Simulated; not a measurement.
All numbers below come from DFT PBEsol, scalar-relativistic, plane waves, PAW.

Settings: cutoff 420 eV, Γ-centred mesh 9×9×9 on the computed 4-atom cell, Gaussian smearing of 0.02 eV; no spin polarisation.

```
Zn Se S
1.0
     2.00066    1.15508    6.72843
    -2.00066    1.15508    6.72843
     0.00000   -2.31016    6.72843
Zn Se S
2 1 1
Direct
  0.00713 0.00713 0.00713
  0.49421 0.49421 0.49421
  0.62057 0.62057 0.62057
  0.12809 0.12809 0.12809
```

(1) Is this geometry at equilibrium? Which atom feels the largest force?

(2) Give all forces and the stress.

Results:

(1) It isn't. Atom 3 (Se) feels (0.00, 0.00, 0.70) eV/Å, 0.700 eV/Å in size.

(2)
```json
{"atom": "Zn1", "Fx": "0.000", "Fy": "0.000", "Fz": "-0.447"}
{"atom": "Zn2", "Fx": "0.000", "Fy": "0.000", "Fz": "0.314"}
{"atom": "Se3", "Fx": "0.000", "Fy": "0.000", "Fz": "0.700"}
{"atom": "S4", "Fx": "0.000", "Fy": "0.000", "Fz": "-0.567"}
```
Stress (GPa, compression positive):
```
-5.80  0.00  0.00
 0.00 -5.80  0.00
 0.00  0.00 -8.10
```

The PBEsol single point behind this (4 atoms in its input) took 12 s of wall time on one thread (processor not recorded). Launch command: `dft run input.yaml --threads 1 --pin off --max-ram 1331MiB --backend cpu --events-out ev --progress --plain --runs-dir out`. The program was a development build.
